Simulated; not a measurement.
## MgBr₂

The computed numbers are results of PBEsol, scalar-relativistic (no spin polarisation) in a plane-wave PAW code at 420 eV, 10×10×6 k-mesh, Gaussian smearing of 0.05 eV; PAW files: the program's generated set soft_2.

```
CELL_PARAMETERS angstrom
3.81853 0.00000 0.00000
-1.90926 3.30694 0.00000
0.00000 0.00000 6.60083
ATOMIC_POSITIONS crystal
Mg 0.00000 0.00000 0.00000
Br 0.33333 0.66667 0.22776
Br 0.66667 0.33333 0.77224
```

The chain of runs began from a cell as deposited in COD, expanded in volume. Of that entry: the entry's cell lengths or inner coordinates differ somewhat from later room-temperature determinations.

The cell has space group P-3m1 (read at 0.01 Å). In it the stress is 0.00, 0.00, 0.00, 0.00, 0.00, 0.00 GPa and the largest force component 0.000 eV/Å. Each change below starts from this cell, without further relaxation. Stress is in GPa, positive in compression, in the order xx, yy, zz, yz, xz, xy; energies are counted from the cell above.

Task: What happens when atom 3 (Br) is moved by 0.20 Å along x?

Result: The energy changes by 41.6 meV per cell, and the force on it along the shift is -0.422 eV/Å (−F/u = 2.11 eV/Å²). Stress: 0.31, 0.17, 0.45, -0.23, 1.40, -0.21. The gap on the mesh goes from 4.42 eV to 4.27 eV.
```tsv
atom	Fx (eV/Å)	Fy	Fz
Mg1	0.343	-0.101	0.127
Br2	0.078	0.012	0.010
Br3	-0.422	0.089	-0.137
```
In a harmonic crystal the energy would rise by −½F·u = ½ × 2.11 × 0.20² eV = 42.2 meV, which matches.

Task: What stress follows from an engineering strain of 3 % in xy, atoms carried along?

Result: 0.02, 0.05, 0.02, -0.01, 0.09, -0.61 GPa; the energy changes by 4.7 meV per cell. The gap on the mesh goes from 4.42 eV to 4.35 eV.
```tsv
atom	Fx (eV/Å)	Fy	Fz
Mg1	0.000	0.000	0.000
Br2	0.014	-0.002	0.002
Br3	-0.014	0.002	-0.002
```
The change of the stress over the strain gives a clamped-atom stiffness of about 20 GPa for this component.
In a harmonic crystal the energy would rise by V(½Cε² − σ₀ε), with σ₀ the stress of the unstrained cell, = 4.7 meV, which matches.

Kohn–Sham gaps of semilocal functionals lie under measured ones, often by a third or more. The structure is built of weakly bound layers, and this functional has no dispersion term, so their spacing and all that hangs on it (volume, the soft elastic constants, low modes, dielectric constants) are poorly given. The relaxed cell is 6 % larger in volume than the cell of this structure in the Crystallography Open Database (26.23 Å³/atom, 1963).

Displacing one bromide sublattice is resisted mainly by magnesium, which takes up most of the reaction force, while the other bromide feels little. This fits a largely ionic layer in which short Mg–Br contacts set the stiffness through closed-shell repulsion and electrostatics. The small Br–Br response mixes contacts within the layer and across the gap, so it doesn't measure interlayer coupling.

The good harmonic energy match doesn't mean the potential is free of anharmonicity. A mirror plane makes the energy even in this shift, so the cubic term along x vanishes, whereas the transverse forces on the displaced ion are forbidden at first order and reveal anharmonic coupling to y and z.

Under in-plane shear the forces on the ions stay small, so internal relaxation would probably soften this stiffness only slightly. The gap narrows in both distortions, probably because lower symmetry splits the Br 4p states at the valence-band top. Two distorted geometries don't, however, establish a deformation potential or dynamical stability.

Cost: 3 timed runs behind this (PBEsol single point; inputs of 3 atoms) took 13 to 24 s of wall time each, on 4 threads of AMD EPYC (Zen 3). Launch command: `dft run input.yaml --threads 4 --pin off --max-ram 4096MiB --backend cpu --events-out ev --progress --plain --runs-dir out`. The hosts were shared, and the program was a development build.
